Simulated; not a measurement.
# Relaxation of K$_{32}$S$_{16}$F

Level of theory: DFT PBE, scalar-relativistic, plane waves, PAW. Settings: 420 eV cutoff, 2×2×2 k-mesh, shifted by half a step, Gaussian smearing of 0.01 eV, collinear spin.

What was changed: F interstitial, charge +0, atoms relaxed at the host's cell.

In a supercell of 49 atoms the defect feels its periodic images, and the cell reads as a metal on the mesh, so a level in the gap can't be told from a carrier in the bands.

Command:

```bash
dft run input.yaml --threads 4 --pin off --max-ram 6144MiB --backend cpu --events-out ev --progress --plain --runs-dir out
```

Input:

```yaml
crystal:
  lattice:
    - [7.4620771295, 7.4620771295, 7.4620771295]
    - [-7.4620771295, 7.4620771295, -7.4620771295]
    - [-7.4620771295, -7.4620771295, 7.4620771295]
  atoms:
    - { symbol: K, position: [0.75, 0.0, 0.0], spin: 0.077 }
    - { symbol: K, position: [0.75, 0.75, 0.25] }
    - { symbol: K, position: [0.0, 0.75, 0.0] }
    - { symbol: K, position: [0.75, 0.5, 0.5] }
    - { symbol: K, position: [0.0, 0.5, 0.25] }
    - { symbol: K, position: [0.25, 0.5, 0.0] }
    - { symbol: K, position: [0.75, 0.25, 0.75] }
    - { symbol: K, position: [0.0, 0.25, 0.5] }
    - { symbol: K, position: [0.25, 0.25, 0.25] }
    - { symbol: K, position: [0.5, 0.25, 0.0], spin: 0.077 }
    - { symbol: K, position: [0.0, 0.0, 0.75] }
    - { symbol: K, position: [0.25, 0.0, 0.5] }
    - { symbol: K, position: [0.5, 0.0, 0.25], spin: 0.077 }
    - { symbol: K, position: [0.25, 0.75, 0.75], spin: 0.077 }
    - { symbol: K, position: [0.5, 0.75, 0.5] }
    - { symbol: K, position: [0.5, 0.5, 0.75] }
    - { symbol: K, position: [0.25, 0.0, 0.0], spin: 0.077 }
    - { symbol: K, position: [0.25, 0.75, 0.25] }
    - { symbol: K, position: [0.5, 0.75, 0.0], spin: 0.077 }
    - { symbol: K, position: [0.25, 0.5, 0.5] }
    - { symbol: K, position: [0.5, 0.5, 0.25] }
    - { symbol: K, position: [0.75, 0.5, 0.0] }
    - { symbol: K, position: [0.25, 0.25, 0.75] }
    - { symbol: K, position: [0.5, 0.25, 0.5] }
    - { symbol: K, position: [0.75, 0.25, 0.25], spin: 0.077 }
    - { symbol: K, position: [0.0, 0.25, 0.0] }
    - { symbol: K, position: [0.5, 0.0, 0.75], spin: 0.077 }
    - { symbol: K, position: [0.75, 0.0, 0.5] }
    - { symbol: K, position: [0.0, 0.0, 0.25] }
    - { symbol: K, position: [0.75, 0.75, 0.75] }
    - { symbol: K, position: [0.0, 0.75, 0.5] }
    - { symbol: K, position: [0.0, 0.5, 0.75] }
    - { symbol: S, position: [0.5, 0.75, 0.75] }
    - { symbol: S, position: [0.5, 0.5, 0.0] }
    - { symbol: S, position: [0.75, 0.5, 0.75] }
    - { symbol: S, position: [0.5, 0.25, 0.25] }
    - { symbol: S, position: [0.75, 0.25, 0.0], spin: 0.077 }
    - { symbol: S, position: [0.0, 0.25, 0.75] }
    - { symbol: S, position: [0.5, 0.0, 0.5] }
    - { symbol: S, position: [0.75, 0.0, 0.25], spin: 0.077 }
    - { symbol: S, position: [0.0, 0.0, 0.0] }
    - { symbol: S, position: [0.25, 0.0, 0.75], spin: 0.077 }
    - { symbol: S, position: [0.75, 0.75, 0.5] }
    - { symbol: S, position: [0.0, 0.75, 0.25] }
    - { symbol: S, position: [0.25, 0.75, 0.0], spin: 0.077 }
    - { symbol: S, position: [0.0, 0.5, 0.5] }
    - { symbol: S, position: [0.25, 0.5, 0.25] }
    - { symbol: S, position: [0.25, 0.25, 0.5] }
    - { symbol: F, position: [0.5, 0.0, 0.0], spin: 0.077 }
  host:
    lattice:
      - [0.0, 3.7310385647, 3.7310385647]
      - [3.7310385647, 0.0, 3.7310385647]
      - [3.7310385647, 3.7310385647, 0.0]
    atoms:
      - { symbol: K, position: [0.75, 0.75, 0.75] }
      - { symbol: K, position: [0.25, 0.25, 0.25] }
      - { symbol: S, position: [0.0, 0.0, 0.0] }
basis:
  ecutwfc: 420
  xc_grid: 2
kpoints:
  mp_grid: { grid: [2, 2, 2], shift: [0.5, 0.5, 0.5] }
hamiltonian:
  xc: pbe
scf:
  occupations: { method: gaussian, width: 0.01 }
output:
  forces: true
  stress: false
  eigenvalues: true
  populations: true
  charged_corrections:
    defect_position: [0.5, 0.0, 0.0]
    epsilon: [[6.3831, 0.0, 0.0], [0.0, 6.3831, 0.0], [0.0, 0.0, 6.3831]]
  write_density: true
  write_potential: true
  elf: true
  volumetric_format: npy
magnetization:
  spin_polarized: true
relax:
  adjacent_minimum: "off"
  f_tol: 0.025
  max_steps: 45
```

F is the free energy.

Steps:

| step | F − F(1) (eV) | largest force component (eV/Å) |
| --- | --- | --- |
| 1 | 0.0000 | 0.452 |
| 2 | -0.5922 | 0.096 |
| 3 | -0.6526 | 0.054 |
| 4 | -0.6583 | 0.002 |

Relaxed structure:

```cif
data_structure
_symmetry_space_group_name_H-M 'P 1'
_symmetry_Int_Tables_number 1
_cell_length_a 12.9247
_cell_length_b 12.9247
_cell_length_c 12.9247
_cell_angle_alpha 109.471
_cell_angle_beta 109.471
_cell_angle_gamma 109.471
_cell_volume 1662.03
loop_
_atom_site_label
_atom_site_type_symbol
_atom_site_fract_x
_atom_site_fract_y
_atom_site_fract_z
_atom_site_occupancy
K1 K 0.73115 0.00000 0.00000 1
K2 K 0.74914 0.74868 0.24914 1
K3 K 0.99954 0.75086 0.00000 1
K4 K 0.75132 0.50046 0.50046 1
K5 K 0.00046 0.50046 0.25132 1
K6 K 0.25086 0.49954 0.00000 1
K7 K 0.74914 0.24914 0.74868 1
K8 K 0.00046 0.25132 0.50046 1
K9 K 0.24868 0.24914 0.24914 1
K10 K 0.50000 0.23115 0.00000 1
K11 K 0.99954 0.00000 0.75086 1
K12 K 0.25086 0.00000 0.49954 1
K13 K 0.50000 0.00000 0.23115 1
K14 K 0.26885 0.76885 0.76885 1
K15 K 0.50000 0.75086 0.49954 1
K16 K 0.50000 0.49954 0.75086 1
K17 K 0.26885 0.00000 0.00000 1
K18 K 0.25086 0.75086 0.25132 1
K19 K 0.50000 0.76885 0.00000 1
K20 K 0.24868 0.49954 0.49954 1
K21 K 0.50000 0.50046 0.24914 1
K22 K 0.74914 0.50046 0.00000 1
K23 K 0.25086 0.25132 0.75086 1
K24 K 0.50000 0.24914 0.50046 1
K25 K 0.73115 0.23115 0.23115 1
K26 K 0.00046 0.24914 0.00000 1
K27 K 0.50000 0.00000 0.76885 1
K28 K 0.74914 0.00000 0.50046 1
K29 K 0.00046 0.00000 0.24914 1
K30 K 0.75132 0.75086 0.75086 1
K31 K 0.99954 0.74868 0.49954 1
K32 K 0.99954 0.49954 0.74868 1
S1 S 0.50000 0.74151 0.74151 1
S2 S 0.50000 0.50000 0.00000 1
S3 S 0.75000 0.50000 0.75000 1
S4 S 0.50000 0.25849 0.25849 1
S5 S 0.75849 0.25849 0.00000 1
S6 S 0.00000 0.25000 0.75000 1
S7 S 0.50000 0.00000 0.50000 1
S8 S 0.75849 0.00000 0.25849 1
S9 S 0.00000 0.00000 0.00000 1
S10 S 0.24151 0.00000 0.74151 1
S11 S 0.75000 0.75000 0.50000 1
S12 S 0.00000 0.75000 0.25000 1
S13 S 0.24151 0.74151 0.00000 1
S14 S 0.00000 0.50000 0.50000 1
S15 S 0.25000 0.50000 0.25000 1
S16 S 0.25000 0.25000 0.50000 1
F1 F 0.50000 0.00000 0.00000 1
```

The run converged. It took 9 min on 4 threads of Arm Neoverse V1, with other jobs on the host, peak memory 4.8 GiB.